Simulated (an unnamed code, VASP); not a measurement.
One calculation of GaAs, two programs

The input INCAR:

```
SYSTEM = GaAs
PREC = Accurate
ENCUT = 520
EDIFF = 1E-7
ISMEAR = -1
SIGMA = 0.05
LREAL = .FALSE.
LASPH = .TRUE.
NELM = 60
ALGO = Normal
ISIF = 2
LWAVE = .FALSE.
LCHARG = .FALSE.
GGA = PS
NBANDS = 26
```

KPOINTS

```
regular mesh
0
G
  8 8 4
  0 0 0
```

The input POSCAR:

```
GaAs
1.0
    3.9396163884      0.0000000000      0.0000000000
   -1.9698081942      3.4118078735      0.0000000000
    0.0000000000      0.0000000000      6.4970968029
As Ga
2 2
Direct
    0.6666666667      0.3333333333      0.8740159000
    0.3333333333      0.6666666667      0.3740159000
    0.6666666667      0.3333333333      0.4999841000
    0.3333333333      0.6666666667      0.9999841000
```

The input input.yaml:

```yaml
crystal:
  lattice:
    - [3.9396163884, 0.0, 0.0]
    - [-1.9698081942, 3.4118078735, 0.0]
    - [0.0, 0.0, 6.4970968029]
  atoms:
    - { symbol: As, position: [0.6666666667, 0.3333333333, 0.8740159] }
    - { symbol: As, position: [0.3333333333, 0.6666666667, 0.3740159] }
    - { symbol: Ga, position: [0.6666666667, 0.3333333333, 0.4999841] }
    - { symbol: Ga, position: [0.3333333333, 0.6666666667, 0.9999841] }
hamiltonian:
  xc: pbesol
  pseudopotentials: { kind: paw }
kpoints:
  mp_grid: { grid: [8, 8, 4] }
scf:
  occupations: { method: fermi_dirac, width: 0.05 }
output:
  forces: true
  stress: true
  eigenvalues: true
  write_density: true
  write_potential: true
  elf: true
  volumetric_format: npy
```

Change from the starting cell: volume scaled by 0.96.

Alike in both runs: task single point; functional PBEsol; k mesh 8 × 8 × 4; occupations fermi-dirac, width 0.05 eV; no spin polarisation.

|  | VASP | unnamed code |
| --- | --- | --- |
| version | VASP 6.6.1 | unnamed code |
| potentials or method | VASP PAW PBE potentials, release 64 (As, Ga_d) | unnamed-code PAW |
| plane-wave cutoff (eV) | 520 | 420 |
| valence electrons in the cell | 36 | 56 |

```csv
,VASP,unnamed code,unnamed code less VASP
gap on the k mesh at the Fermi level (eV),0.72,0.70,-0.016
least direct gap on the mesh (eV),0.72,0.70,-0.016
pressure (GPa),2.9,2.7,-0.18
largest component of the traceless stress (GPa),0.08,0.09,+0.006
rms of the force components (eV/Å),0.013,0.012,-0.0003
```

Atom by atom the forces differ by 0.000 eV/Å (rms over components). The two sets of potentials don't hold the same shells in valence.

Caveats: the PAW data sets were made with another functional, which shifts forces and pressure a little (VASP); the PAW data sets come from PBE, with cores solved anew for the run's functional, which leaves a small shift of forces and pressure (unnamed code). A k mesh can miss the band edges.

Run times:

|  | VASP | unnamed code |
| --- | --- | --- |
| wall time | not given | 9 s |
| run on | 1 core | 1 thread |
| processor | Intel Xeon Platinum 8488C (Sapphire Rapids) | Intel Xeon at 2.3 GHz |
| launch command | `mpirun -np 1 vasp_std > vasp.out` | `dft run input.yaml --threads 1 --pin off --max-ram 3584MiB --backend cpu --events-out ev --progress --plain --runs-dir out` |

Each time is that of a single run on a shared host, so it is rough. A run may also have computed things that aren't shown. The unnamed code was a development build. These times show the scale of the cost.
